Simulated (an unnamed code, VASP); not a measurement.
# Al2Ru: VASP beside the unnamed code

```xyz
3
Lattice="-1.5393 1.5393 4.1647 1.5393 -1.5393 4.1647 1.5393 1.5393 -4.1647" Properties=species:S:1:pos:R:3 pbc="T T T"
Ru    0.0000    0.0000    0.0000
Al    0.0000    0.0000    2.8387
Al    0.0000    0.0000    5.4908
```

Change from the starting cell: volume scaled by 0.96.

Alike in both runs: task single point; functional PBEsol; k mesh 12 × 12 × 12; occupations fermi-dirac, width 0.05 eV; no spin polarisation.

|  | VASP | unnamed code |
| --- | --- | --- |
| version | VASP 6.6.1 | unnamed code |
| potentials or method | VASP PAW PBE potentials, release 64 (Ru_pv, Al), cutoff 520 eV | all-electron LAPW, scalar-relativistic |

|  | VASP | unnamed code | unnamed code less VASP |
| --- | --- | --- | --- |
| gap on the k mesh at the Fermi level (eV) | none | none | - |
| pressure (GPa) | 7.8 | 7.6 | -0.21 |
| largest component of the traceless stress (GPa) | 0.21 | 0.25 | +0.041 |
| rms of the force components (eV/Å) | 0.044 | 0.045 | +0.0004 |

Atom by atom the forces differ by 0.000 eV/Å (rms over components). A gap of «none» marks a metal or a gap that the smearing closes. The unnamed code ran all-electron here, so the differences hold the error of VASP's frozen core and of both bases.

Caveats: the PAW data sets were made with another functional, which shifts forces and pressure a little (VASP).

Time and hardware:

- unnamed code: 21 s of wall time on 2 threads of an Arm Neoverse V2, started by `dft run input.yaml --threads 2 --pin off --max-ram 8192MiB --backend cpu --events-out ev --progress --plain --runs-dir out`.

Each run was timed once on a host shared with other jobs, which can slow it. A run may also have computed things that aren't shown. The unnamed code was a development build.
